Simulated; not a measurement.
# HgF2 with Al replacing Hg: a ladder of calculations

Cell of run 1: a supercell of HgF2 (fluorite type, Fm-3m) built from a structure deposited in the COD, with all atoms left at the host's positions.

```cif
data_AlHg7F16
_symmetry_space_group_name_H-M 'Fm-3m'
_symmetry_Int_Tables_number 225
_cell_length_a 11.0800
_cell_length_b 11.0800
_cell_length_c 11.0800
_cell_angle_alpha 90.000
_cell_angle_beta 90.000
_cell_angle_gamma 90.000
loop_
_atom_site_label
_atom_site_type_symbol
_atom_site_symmetry_multiplicity
_atom_site_Wyckoff_symbol
_atom_site_fract_x
_atom_site_fract_y
_atom_site_fract_z
Al Al 4 a 0.0000 0.0000 0.0000
Hg2 Hg 24 d 0.2500 0.2500 0.0000
Hg8 Hg 4 b 0.5000 0.5000 0.5000
F9 F 32 f 0.1250 0.1250 0.1250
F12 F 32 f 0.6250 0.3750 0.3750
```

One atom of each set is listed; the run and its k-mesh use a cell of 24 atoms with edges of 7.83, 7.83, 7.83 Å.

Relaxed positions (PBE, cell held):

Al (0.0000, 0.0000, 0.0000)
Hg2 (0.2500, 0.2500, 0.0000)
Hg8 (0.5000, 0.5000, 0.5000)
F9 (0.1091, 0.1091, 0.1091)
F12 (0.6279, 0.3721, 0.3721)

All runs are DFT with the program (plane waves and PAW, scalar-relativistic unless spin–orbit coupling is named, Γ-centred meshes, Fermi–Dirac smearing where given) in this cell, at cell charge +1.

Run 1: PBE, atoms at the host's positions; 420 eV, 3×3×3 k-points, smearing 0.01 eV.
Run 2: PBE, atoms relaxed; 420 eV, 3×3×3 k-points, smearing 0.01 eV.
Run 3: r2SCAN, at the relaxed atoms; 500 eV, 3×3×3 k-points, smearing 0.01 eV.

| run | Hg2 V_zz (η) | F9 V_zz (η) | F12 V_zz (η) |
| --- | --- | --- | --- |
| 1 | -2.00 (0.46) | 4.53 (0.00) | -0.39 (0.00) |
| 2 | -4.65 (0.20) | 5.51 (0.00) | -0.62 (0.00) |
| 3 | ? | ? | ? |

V_zz in 10²¹ V/m²; 3 of the 5 sets of like atoms are followed.

Question: Estimate the row of run 3.

Answer: Hg2: -5.35 (0.19); F9: 5.57 (0.00); F12: -0.50 (0.00). It lies nearest to run 2, from whose tensors on these sites it differs by 0.71 at most (largest principal value of the difference, on Hg2). Taken one at a time, the positions of the atoms (as given or relaxed) move the tensors on these sites by up to 2.64 (largest principal value of the change, on Hg2), the functional (r2SCAN with its higher cutoff) by 0.71 (Hg2). On Hg2 V_xx and V_yy change places between runs (or their axes turn by over 50°), so η hides a larger change. The defect's own atom has next to no gradient in any run.

The defect repeats with the cell of 24 atoms, so it feels its images: sites between two images don't show the values beside a lone defect, and zeros or small values of η there can come from the images' arrangement. A uniform background compensates the cell's charge. Leaving out spin–orbit coupling shifts gradients on Hg by a few per cent in wide-gap crystals, and can shift them far more where the calculated gap is small or absent, as here. The relaxation keeps the site symmetry m-3m of the start, so the impurity can't leave its site; a start off the site could end lower. Leaving out spin–orbit coupling shifts gradients on Hg by a few per cent, and by more where contributions nearly cancel. In runs 1, 2 the gap is small for the k-mesh or the smearing, and small gradients can still move by 0.1 × 10²¹ V/m² or more. In run 1 the atoms aren't at the calculated equilibrium (largest force 2.0 eV/Å).

Timing: 3 timed runs behind this (inputs of 24 atoms) took 27 to 69 s of wall time each, on one thread of Intel Xeon Platinum 8375C (Ice Lake). Launch command: `dft run input.yaml --threads 1 --pin off --max-ram 3072MiB --backend cpu --events-out ev --progress --plain --runs-dir out`. The machines were shared with other jobs. The program was a development build.
